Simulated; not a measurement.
Tuning gaps by epitaxial strain

Plane-wave DFT, r2SCAN, scalar-relativistic PAW potentials, cutoff 500 eV, no spin-orbit coupling; no spin polarisation. Equal strain along a and b of the conventional cell, c and the atoms relaxed; gaps sought over the whole zone.

```tsv
crystal	strain: gap (eV)
HgF (I4/mmm)	-3.0 %: 1.384; -1.5 %: 1.629; +0.0 %: 1.854; +1.5 %: 2.059
SiC (P6_3mc)	-6.0 %: 1.720; -4.0 %: 2.089; -2.0 %: 2.397; +0.0 %: 2.652; +2.0 %: 2.783; +4.0 %: 2.594; +6.0 %: 2.314
AlN (P6_3mc)	-4.5 %: 5.313; -3.0 %: 5.296; -1.5 %: 5.201; +0.0 %: 4.880; +1.5 %: 4.560; +3.0 %: 4.248; +4.5 %: 3.950
SnO₂ (P4_2/mnm)	-6.0 %: 2.406; -4.0 %: 2.196; -2.0 %: 1.980; +0.0 %: 1.768; +2.0 %: 1.577; +4.0 %: 1.424; +6.0 %: 1.321
GaN (P6_3mc)	-6.0 %: 2.315; -4.0 %: 2.417; -2.0 %: 2.423; +0.0 %: 2.351; +2.0 %: 2.099; +4.0 %: 1.815; +6.0 %: 1.546
```

Task: What are the slopes on either side of zero strain, and why can they differ?

Result: HgF (I4/mmm) +150 and +137; SiC (P6_3mc) +128 and +66; AlN (P6_3mc) -214 and -213; SnO₂ (P4_2/mnm) -106 and -96; GaN (P6_3mc) -36 and -126 meV per % (over the first step on the compressive side, then on the tensile side; a positive slope means the gap grows as the plane is stretched). The slope drops from the first side to the second in SiC (P6_3mc), GaN (P6_3mc). The gap is the smallest distance between any valence top and conduction valley, so its slope drops where another pair takes over. In SiC (P6_3mc), GaN (P6_3mc) the strain keeps the symmetry, so nothing splits at zero; most likely two bands or valleys cross within a step of it. Relaxations kept the strained cell's symmetry, so distortions at large strain weren't sought, and coherent films seldom hold more than 2 to 3 %. The slope of one pair of band edges is as a rule more reliable than the Kohn–Sham gap, while the strain at which pairs cross shifts with the functional.

Spin-orbit coupling, left out, matters for the members with heavy elements.

Cost: about 47 core-minutes for the runs cited, on Arm Neoverse V2, Arm Neoverse V1, Intel Xeon Processor @ 2.50GHz (Skylake/Cascade Lake) and other processors (shared hosts).